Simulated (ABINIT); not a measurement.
Input of an ABINIT 10.8.3 (patched build) run:

Contents of run.abi:

```
# Datasets: ground state, then fixed potential
ndtset 2

# Pseudopotentials
pp_dirpath "./"
pseudos "Te.GGA_PBE-JTH.xml, In.GGA_PBE-JTH.xml"

# Structure
acell 3*1.0 Angstrom
rprim
     0.0000000000     3.0800000000     3.0800000000
     3.0800000000     0.0000000000     3.0800000000
     3.0800000000     3.0800000000     0.0000000000
ntypat 2
znucl 52 49
natom 2
typat 1 2
xred
     0.5000000000     0.5000000000     0.5000000000
     0.0000000000     0.0000000000     0.0000000000

# Plane-wave basis
ecut 20.0
pawecutdg 40.0

# Exchange and correlation
ixc -263267
usekden 1
pawxcdev 0

# Bands and occupations
occopt 3
tsmear 0.05 eV

# SCF cycle
nstep 100

# Output
iomode 3
prtwf 0
prteig 0
prtebands 0
enunit 1
prtden1 1
prtkden1 1

# Dataset 1
kptopt1 1
ngkpt1 8 8 8
nshiftk1 1
shiftk1 0.0 0.0 0.0
nband1 14
tolvrs1 1.0e-7

# Dataset 2: bands along G-X-W-K-G-L-U-W-L-K
iscf2 -2
getden2 1
getkden2 1
nband2 18
nbdbuf2 2
tolwfr2 1.0e-12
kptopt2 -9
ndivsm2 8
prteig2 1
prtvol2 -3
kptbounds2
     0.0000000000     0.0000000000     0.0000000000
     0.5000000000     0.0000000000     0.5000000000
     0.5000000000     0.2500000000     0.7500000000
     0.3750000000     0.3750000000     0.7500000000
     0.0000000000     0.0000000000     0.0000000000
     0.5000000000     0.5000000000     0.5000000000
     0.6250000000     0.2500000000     0.6250000000
     0.5000000000     0.2500000000     0.7500000000
     0.5000000000     0.5000000000     0.5000000000
     0.3750000000     0.3750000000     0.7500000000
```

Potentials or basis: JTH PAW PBE v2.0.

Launch:

```console
$ abinit run.abi > log 2>&1
```

Problem. Predict the band gap on the k mesh.

Solution. None (metal or under the smearing width).

Levels at the corners of the path, in eV from the Fermi level:
| point | band 8 | band 9 | band 10 | band 11 | band 12 | band 13 |
| --- | --- | --- | --- | --- | --- | --- |
| Γ | -1.87 | -1.87 | -1.87 | 5.60 | 5.60 | 5.60 |
| X | -4.33 | -3.55 | -3.55 | 2.93 | 7.25 | 7.25 |
| W | -4.73 | -4.73 | 0.23 | 2.60 | 5.59 | 5.59 |
| K | -5.12 | -3.00 | -1.60 | 4.22 | 4.87 | 6.14 |
| Γ | -1.87 | -1.87 | -1.87 | 5.60 | 5.60 | 5.60 |
| L | -1.56 | -1.56 | 1.20 | 1.88 | 1.88 | 2.24 |
| U | -5.12 | -3.00 | -1.60 | 4.22 | 4.87 | 6.14 |
| W | -4.73 | -4.73 | 0.23 | 2.60 | 5.59 | 5.59 |
| L | -1.56 | -1.56 | 1.20 | 1.88 | 1.88 | 2.24 |
| K | -5.12 | -3.00 | -1.60 | 4.22 | 4.87 | 6.14 |

Caveat: spin-orbit coupling is left out, which moves the levels of the heavy elements.

The SCAN band structure behind this (2 atoms in its input) needed 6 min of wall time on one thread of Arm Neoverse V2. The host was shared with other jobs, which can slow a run.
